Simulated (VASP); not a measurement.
Wanted: the native input for a VASP 6.6.1 run.

```yaml
Task: single point
Functional: PBE
Potentials_or_basis: VASP PAW PBE potentials, release 64 (Ni, O)
Cutoff: 520 eV
k_mesh: 7 × 4 × 5
Occupations: fermi-dirac, width 0.05 eV
Spin: collinear spin, random start
Starting_moments: "[-0.06, 0.31, 0.0, 0.0, 0.0, 0.0] μB"
Hubbard_terms: Ni d U = 6 eV
Supercell_matrix: "[1, 1, 0, -1, 1, 0, 0, 0, 1]"
Further_INCAR_settings: ALGO = Fast; EDIFF = 1e-07
```

The structure of NiO2 lies in POSCAR:

```
NiO2
1.0
    1.3993909325      2.4238161948      0.0000000000
   -4.1981727975      2.4238161948      0.0000000000
    0.0000000000      0.0000000000      4.6182730000
Ni O
2 4
Direct
    0.0000000000      0.0000000000      0.5000000000
    0.5000000000      0.5000000000      0.5000000000
    0.5000000000      0.1666666667      0.2939610000
    0.0000000000      0.6666666667      0.2939610000
    0.5000000000      0.8333333333      0.7060390000
    0.0000000000      0.3333333333      0.7060390000
```

The cell comes from a database or a generator and needn't be the stable form of this composition.

These files were run (other wordings do the same):

INCAR

```
PREC = Accurate ; ENCUT = 520
EDIFF = 1E-7 ; ISMEAR = -1
SIGMA = 0.05 ; LREAL = F
LASPH = T ; NELM = 100
ALGO = Fast ; ISIF = 2
LWAVE = F ; LCHARG = F
ISPIN = 2 ; MAGMOM = -0.06 0.31 0 0 0 0
LORBIT = 11 ; LMAXMIX = 4
LDAU = T ; LDAUTYPE = 2
LDAUL = 2 -1 ; LDAUU = 6 0
LDAUJ = 0 0 ; LDAUPRINT = 1
GGA = PE
```

KPOINTS

```
Automatic mesh
0
Gamma
  7 4 5
```

Potentials or basis: VASP PAW PBE potentials, release 64 (Ni, O).

Run with:

```sh
$ cat potpaw_PBE.64/Ni/POTCAR potpaw_PBE.64/O/POTCAR > POTCAR
$ mpirun -np 1 vasp_std > vasp.out
```

It gave:

```yaml
Pressure: -4.5 GPa
Largest_force: 0.387 eV/Å
Band_gap_on_the_k_mesh: 1.28 eV
Net_moment: 0.00 μB per cell
Valence_electrons_inside_the_program's_atomic_spheres: Ni 9.63; O 4.91
```

Caveat: an odd mesh through Γ misses points on the zone boundary, where band edges often lie.

It took 3.9 min on 1 thread of Intel(R) Xeon(R) Platinum 8488C (Sapphire Rapids), with other jobs on the host, peak memory 0.26 GiB.
